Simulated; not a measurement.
Task: a band structure of VO2, space group C2/m, with the Python package of the program (0.2.0). Give the script and its output. Settings: LDA, PAW, the default cutoff (420 eV here), 11×11×6 k-points, Fermi-Dirac smearing of 0.1 eV, collinear spin.

The script reads `vo2.xyz`:
```text
3
Lattice="2.512075 -1.533597 0.0 2.512075 1.533597 0.0 -1.552908 0.0 4.803229" Properties=species:S:1:pos:R:3:initial_magmoms:R:1 pbc="T T T"
V     0.00000000    0.00000000    0.00000000  2.00
O     3.39721690   -0.00000000    0.96583329  0.00
O     0.07402510   -0.00000000    3.83739571  0.00
```

Script `vo2.py`:
```python
"""Bands of VO2 along a path through the zone."""

import sys

import dft as az
import numpy as np
from pymatgen.core import Structure

system = az.Crystal.from_extxyz("vo2.xyz")

# vertices of the path, as fractions of the reciprocal vectors
path = [
    ("C_2", (-0.64709, -0.35291, 0.0)),
    ("Y_2", (-0.5, -0.5, 0.0)),
    ("G", (0.0, 0.0, 0.0)),
    ("M_2", (-0.5, -0.5, 0.5)),
    ("D", (-0.6786, -0.3214, 0.5)),
]
model = (
    system.calculation()
    .functional("lda")
    .kpoints(11, 11, 6)
    .occupations("fermi_dirac", width=0.1)
    .spin("collinear")
    .band_structure([point for _, point in path], intervals=10)
    .scf(extra_bands=10)
)
try:
    res = model.run(threads=1)
except az.NonConvergedError as error:
    sys.exit(f"no convergence: {error}")
except az.RefusalError as error:
    sys.exit(f"input refused: {error}")
r = res.report

print("%-22s %14.5f eV" % ("F = E - TS", r["free_energy_ev"]))
print("%-22s %14.5f eV" % ("E", r["internal_energy_ev"]))
print("%-22s %14.5f eV" % ("Harris-Foulkes", r["harris_foulkes_ev"]))
print("%-22s %14.5f eV" % ("Fermi level", r["fermi_energy_ev"]))

final = Structure(res.lattice.cell_ang, [s.symbol for s in res.lattice.sites], [s.position_frac for s in res.lattice.sites])
# count neighbours out to a fixed multiple of the shortest distance
for index, (site, neighbours) in enumerate(zip(final, final.get_all_neighbors(5.5))):
    first = min(n.nn_distance for n in neighbours)
    shell = [n for n in neighbours if n.nn_distance < 1.1 * first]
    mean = sum(n.nn_distance for n in shell) / len(shell)
    print(f"atom {index} {site.specie.symbol}: {len(shell)} neighbours within 1.1 of the shortest distance, mean {mean:.3f} A")

bands = res.band_structure()
fermi = bands.fermi_energy_ev
print(f"zero of the bands: {fermi:.3f} eV, the Fermi level found on the SCF mesh")
for spin, channel in enumerate(bands.channels):
    print("channel", spin, "- computed levels within 8 eV of the Fermi level")
    for i, (label, _) in enumerate(path):
        levels = channel.eigenvalues_ev[i * 10] - fermi
        print(f"  {label:3s}", " ".join(f"{e:7.3f}" for e in levels if abs(e) < 8))
```

```console
$ python vo2.py
DeckWarning: basis.ecutwfc = 420 eV, auto-derived from the records' recommended cutoffs: set by V (normal level)
F = E - TS                -3972.33696 eV
E                         -3972.26298 eV
Harris-Foulkes            -3972.33696 eV
Fermi level                   7.13612 eV
atom 0 V: 6 neighbours within 1.1 of the shortest distance, mean 1.975 A
atom 1 O: 3 neighbours within 1.1 of the shortest distance, mean 1.975 A
atom 2 O: 3 neighbours within 1.1 of the shortest distance, mean 1.975 A
zero of the bands: 7.136 eV, the Fermi level found on the SCF mesh
channel 0 - computed levels within 8 eV of the Fermi level
  C_2  -6.097  -5.623  -5.016  -3.794  -3.616  -3.220  -0.499   0.580   0.646   2.688   3.225
  Y_2  -6.883  -4.916  -4.737  -3.793  -3.727  -2.709  -0.561   0.168   0.513   3.233   3.339
  G    -6.225  -5.937  -5.851  -2.280  -2.164  -2.092  -0.666  -0.664   1.095   3.318   3.792   5.569
  M_2  -6.701  -4.979  -4.527  -4.220  -3.643  -2.939  -0.389   0.167   0.528   3.183   3.189
  D    -5.881  -5.824  -5.124  -3.807  -3.755  -2.961  -0.444   0.549   0.629   2.563   3.297
channel 1 - computed levels within 8 eV of the Fermi level
  C_2  -5.922  -5.455  -4.942  -3.658  -3.538  -3.167   0.613   1.315   1.453   3.286   3.777
  Y_2  -6.694  -4.701  -4.698  -3.714  -3.608  -2.717   0.464   1.029   1.330   3.788   3.880
  G    -6.036  -5.729  -5.630  -2.307  -2.186  -2.120   0.214   0.360   2.006   3.777   4.243   5.721
  M_2  -6.502  -4.769  -4.489  -4.041  -3.630  -2.943   0.646   1.028   1.325   3.744   3.749
  D    -5.700  -5.660  -5.053  -3.717  -3.623  -2.918   0.647   1.350   1.404   3.161   3.851
```
(Warnings from the package without file and line.)

Reading the output:
- Total energies depend on the potentials; only differences at equal settings carry meaning. A total without «per atom» is that of the cell as typed.
- The mesh is modest for a metal, so energies can be off by several to tens of meV an atom and pressures by half a GPa or more; differences at equal mesh fare better.
- Only differences from the Fermi energy are physical; the zero of the scale is a convention.
- With one magnetic atom the cell can hold only ferromagnetic order.
- Without a Hubbard U or exact exchange, semilocal functionals often make such 3d compounds metallic or too weakly gapped.
- The structure comes from a database of computed cells and needn't be a stable or known phase.
- Run time: 22 s on 1 thread of Arm Neoverse V2, with other jobs on the host, peak memory 0.59 GiB.
